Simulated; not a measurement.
## Al$_{3}$V

```
CELL_PARAMETERS angstrom
-1.87071 1.87071 4.11899
1.87071 -1.87071 4.11899
1.87071 1.87071 -4.11899
ATOMIC_POSITIONS crystal
Al 0.50000 0.50000 0.00000
Al 0.75000 0.25000 0.50000
Al 0.25000 0.75000 0.50000
V 0.00000 0.00000 0.00000
```

Atoms are numbered in the order listed.

Structure from Materials Project entry mp-2554 (possibly hypothetical), not relaxed further.

Methods: DFT, LDA, all-electron LAPW, scalar-relativistic; DFT, LDA, PAW with the program's default frozen-core files, scalar-relativistic.

For LAPW: a Γ-centred 15×15×15 k mesh, Fermi–Dirac smearing of 0.05 eV, basis error target 1 meV/atom, no spin polarisation. PAW takes a cutoff of 420 eV at this cell (files made with PBE, cores remade for this functional). The runs share mesh, smearing and spin set-up. Values come from LAPW unless marked.

```json
{
  "Pressure at this cell": "-3.65 GPa",
  "Band gap": "none at this level of theory (metallic, semimetallic, or a small gap that the functional closes)",
  "Stress xx, yy, zz (compression positive)": "-3.95, -3.95, -3.05 GPa",
  "Density of states at the Fermi level (0.2 eV bin)": "0.74 states/eV per cell",
  "Löwdin charges (with 0.16 e of the cell spilling out of the atomic basis, so their sizes and signs hang on that basis)": "Al1 -0.06, Al2 -0.11, V4 0.44 e",
  "Bader charges (from the PAW run)": "Al1 +0.11, Al2 0.00, V4 -0.10 e",
  "Volume per atom": "97.3 bohr³"
}
```

Cost: of two timed runs behind this (inputs of 4 atoms), the shorter took 92 s of wall time and the longer 2.2 min, on one thread (processor not recorded). Launch command: `dft run input.yaml --threads 1 --pin off --max-ram 4096MiB --backend cpu --events-out ev --progress --plain --runs-dir out`. The program was a development build.
